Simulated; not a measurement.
Crystal: CaFe2P2.

```xyz
5
Lattice="-1.9275 1.9275 4.9925 1.9275 -1.9275 4.9925 1.9275 1.9275 -4.9925" Properties=species:S:1:pos:R:3 pbc="T T T"
Fe    1.9275    0.0000    2.4962
Fe    0.0000    1.9275    2.4962
Ca    0.0000    0.0000    0.0000
P     0.0000    0.0000    6.3475
P     0.0000    0.0000    3.6375
```

Program: an electronic-structure code. Alike in all runs: task single point; level PBE; potentials or basis built-in PAW; spin collinear, ferromagnetic start; cell as given; k mesh 8 × 8 × 8; cutoff (eV) 420; smearing fermi-dirac 0.05 eV.

Task: Order these runs on this cell by their pressure, lowest first.
A. fixed moment (μB) 12.0
B. fixed moment (μB) 1.5
C. fixed moment (μB) 7.5
D. fixed moment (μB) 9.0
E. fixed moment (μB) 6.0

Result: B (-3.5 GPa), E (12.5 GPa), C (20.5 GPa), D (29.4 GPa), A (48.7 GPa).

Caveats: the total moment is fixed, so each spin has its own Fermi level; only a ferromagnetic start was run, and an antiferromagnetic order may lie lower in energy; the thresholds are loose for stress; the pressure on the cell as given is tens of GPa (some runs).

Time and hardware: 5 timed runs behind this (PBE single point; inputs of 5 atoms) took 9.7 to 15 s of wall time each (median 14 s), on 2 threads of Arm Neoverse V2. The hosts were shared with other jobs. The program was a development build.
